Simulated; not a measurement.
Space group Pm-3m (No. 221). a = 3.566 Å, b = 3.566 Å, c = 3.566 Å, α = 90.00°, β = 90.00°, γ = 90.00°
```
atom site symmetry x y z
  Mn    1a m-3m  0.0000  0.0000  0.0000
  Ni    3c    4/mm.m  0.0000  0.5000  0.5000
```

Equation of state of this MnNi$_{3}$ structure (not necessarily the ground state), with shape and atoms relaxed at each volume where symmetry leaves them free. It has no gap at any of these volumes. Theory: DFT PBE, scalar-relativistic, plane waves, PAW.

Plane waves to 420 eV, a k mesh through Γ of 12×12×12 on the computed 4-atom cell and Gaussian smearing (0.10 eV); collinear spin.

```json
{"V (Å³/atom)": "9.975", "E − E(largest V) (meV/atom)": "65.07", "P (GPa)": "30.77"}
{"V (Å³/atom)": "10.315", "E − E(largest V) (meV/atom)": "10.30", "P (GPa)": "20.90"}
{"V (Å³/atom)": "10.655", "E − E(largest V) (meV/atom)": "-25.24", "P (GPa)": "12.65"}
{"V (Å³/atom)": "10.995", "E − E(largest V) (meV/atom)": "-44.65", "P (GPa)": "5.75"}
{"V (Å³/atom)": "11.335", "E − E(largest V) (meV/atom)": "-50.60", "P (GPa)": "0.01"}
{"V (Å³/atom)": "11.675", "E − E(largest V) (meV/atom)": "-45.41", "P (GPa)": "-4.76"}
{"V (Å³/atom)": "12.015", "E − E(largest V) (meV/atom)": "-31.02", "P (GPa)": "-8.75"}
{"V (Å³/atom)": "12.469", "E − E(largest V) (meV/atom)": "0.00", "P (GPa)": "-13.10"}
```

**Question.** Fit a third-order Birch–Murnaghan equation to E(V).

**Answer.** V0 = 11.34 Å³/atom, B0 = 174 GPa, B0' = 5.1.

Only parallel moments were tried here.

Wall times with 4 atoms in the input, where recorded: PBE single point (7 runs), 25 to 37 s each; PBE cell relaxation, 3.1 min. They ran on one thread (processor not recorded). Launch command: `dft run input.yaml --threads 1 --pin off --max-ram 2560MiB --backend cpu --events-out ev --progress --plain --runs-dir out`. This isn't a like-for-like benchmark. The program was a development build.
